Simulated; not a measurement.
**RbCdF3: band structure with PBE**

The system is RbCdF3.

```
Cd Rb F
1.0
     4.42498    0.00000    0.00000
     0.00000    4.42498    0.00000
     0.00000    0.00000    4.42498
Cd Rb F
1 1 3
Direct
  0.50000 0.50000 0.50000
  0.00000 0.00000 0.00000
  0.50000 0.50000 0.00000
  0.50000 0.00000 0.50000
  0.00000 0.50000 0.50000
```

The cell comes from a database or a generator and needn't be the stable form of this composition.

```json
{
  "Program": "unnamed code",
  "Task": "band structure",
  "Functional": "PBE",
  "Potentials or basis": "built-in PAW",
  "Cutoff": "420 eV (not typed: the program's choice for these potentials)",
  "k mesh": "5 × 5 × 5",
  "Occupations": "fermi-dirac, width 0.05 eV",
  "Spin": "spin-orbit coupling, no magnetisation",
  "Path": "[[\"G\", \"X\", \"M\", \"G\", \"R\", \"X\"], [\"M\", \"R\"]]",
  "Points for each segment of the path": "14"
}
```

- Pressure: 2.8 GPa
- Band gap on the k mesh: 3.42 eV, indirect (least direct gap 4.73 eV)
- Band gap along the path: 3.21 eV, indirect (least direct gap 4.73 eV)

Levels at the corners of the path, in eV from the valence-band top:
```
point  band 47  band 48  band 49  band 50  band 51  band 52  band 53  band 54
    Γ    -1.52    -1.52    -1.52    -1.52     3.21     3.21     8.17     8.17
    X    -1.48    -1.48    -1.42    -1.42     5.72     5.72     7.23     7.23
    M    -1.28    -1.28     0.00     0.00     6.83     6.83     9.13     9.13
    Γ    -1.52    -1.52    -1.52    -1.52     3.21     3.21     8.17     8.17
    R     0.00     0.00     0.00     0.00     7.53     7.53     7.71     7.71
    X    -1.48    -1.48    -1.42    -1.42     5.72     5.72     7.23     7.23
    M    -1.28    -1.28     0.00     0.00     6.83     6.83     9.13     9.13
    R     0.00     0.00     0.00     0.00     7.53     7.53     7.71     7.71
```

Wall time 78 s on 2 threads of Arm Neoverse V1, on a shared host, peak memory 0.77 GiB.

Caveat: the k mesh misses the band edges, so the gap on the mesh is wider than the one along the path; the pressure holds a Pulay correction of +0.4 GPa for the finite cutoff. A hybrid or GW would open this gap; PBE tends to underestimate it.
